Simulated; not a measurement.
# CdS (Greenockite): further runs on the relaxed cell

One table from this session's results is given with a row withheld; the runs are named, their logs left out.

Method: DFT PBE, scalar-relativistic, plane waves, PAW.

1 further run of the same task is left out (set aside as unsound or not needed).

### Starting point

Symmetry: P6_3mc, No. 186, hexagonal system. Conventional cell: a = 4.197 Å, b = 4.197 Å, c = 6.829 Å, α = 90.00°, β = 90.00°, γ = 120.00°. Cd (site symmetry 3m) has 4 S at 2.57 Å as nearest neighbours. S (site symmetry 3m) is surrounded by 4 Cd at 2.57 Å.

As a file:

```cif
data_structure
_symmetry_space_group_name_H-M 'P 1'
_symmetry_Int_Tables_number 1
_cell_length_a 4.1966
_cell_length_b 4.1966
_cell_length_c 6.8288
_cell_angle_alpha 90.000
_cell_angle_beta 90.000
_cell_angle_gamma 120.000
_cell_volume 104.15
loop_
_atom_site_label
_atom_site_type_symbol
_atom_site_fract_x
_atom_site_fract_y
_atom_site_fract_z
_atom_site_occupancy
Cd1 Cd 0.33333 0.66667 0.99921 1
Cd2 Cd 0.66667 0.33333 0.49921 1
S1 S 0.33333 0.66667 0.37579 1
S2 S 0.66667 0.33333 0.87579 1
```

It is the result of an earlier relaxation at this level (volume 26.04 Å³/atom; gap on the mesh: 1.11 eV).

Set-up of the first run:

input.yaml

```yaml
crystal:
  lattice:
    - [4.1541686323, 0.0, 0.0]
    - [-2.0770843162, 3.5976155672, 0.0]
    - [0.0, 0.0, 6.759858432]
  atoms:
    - { symbol: Cd, position: [0.3333333333, 0.6666666667, -0.0007922] }
    - { symbol: Cd, position: [0.6666666667, 0.3333333333, 0.4992078] }
    - { symbol: S, position: [0.3333333333, 0.6666666667, 0.3757922] }
    - { symbol: S, position: [0.6666666667, 0.3333333333, 0.8757922] }
basis:
  ecutwfc: 420
kpoints:
  mp_grid: { grid: [9, 9, 4] }
hamiltonian:
  xc: pbe
scf:
  occupations: { method: gaussian, width: 0.02 }
output:
  forces: true
  stress: true
  eigenvalues: true
relax:
  adjacent_minimum: "off"
  f_tol: 0.01
  max_steps: 30
  cell: { stress_tol: 0.1, fix: [volume] }
```

On the command line:

```console
dft run input.yaml --threads 2 --pin off --max-ram 5120MiB --backend cpu --events-out ev --progress --plain --runs-dir out
```

Steps of the session up to this table: Point at V/V0 = 0.97; Volume × 1.03; Point at V/V0 = 0.94; Volume × 1.06; Volume × 0.91; Point at V/V0 = 1.10; Volume × 0.88.

One of the session's tables, all rows but one given; the rest of the session is left out.

It belongs to the step «Fit of the equation of state». 

| volume (Å³/atom) | energy above the lowest point (meV/atom) | pressure (GPa) | gap on the mesh (eV) |
| --- | --- | --- | --- |
| 22.913 | 78.8 | 9.11 | 1.40 |
| 23.694 | 41.7 | 6.22 | 1.33 |
| 24.476 | ? | ? | ? |
| 25.257 | 4.1 | 1.73 | 1.18 |
| 26.038 | 0.0 | 0.00 | 1.11 |
| 26.819 | 3.7 | -1.47 | 1.04 |
| 27.600 | 14.0 | -2.72 | 0.97 |
| 28.642 | 36.3 | -4.08 | 0.88 |

Q: Estimate the row for volume (Å³/atom) = 24.476 from the others.

Worked estimate for «energy above the lowest point (meV/atom)». A straight line through the neighbours (23.694, 41.7) and (25.257, 4.1) gives 41.7 + (4.1 − 41.7) × (24.476 − 23.694) / (25.257 − 23.694) = 22.9; a parabola fitted to 4 rows on both sides gives 17.4.

The run gave: energy above the lowest point (meV/atom): 17.4; pressure (GPa): 3.79; gap on the mesh (eV): 1.26. In «energy above the lowest point (meV/atom)» the line misses by +5.5 and the parabola by 0.0.

Time and hardware: 9 of the runs behind this (inputs of 4 atoms) took 9.1 s to 3.3 min of wall time each (median 11 s), on 2 threads of Arm Neoverse N1 or Arm Neoverse V1. For example: PBE fixed-volume relaxation (7 runs), 9.1 to 13 s each; PBE cell relaxation, 43 s. The times give a sense of scale, and aren't a controlled comparison. The hosts were shared, and the program was a development build.
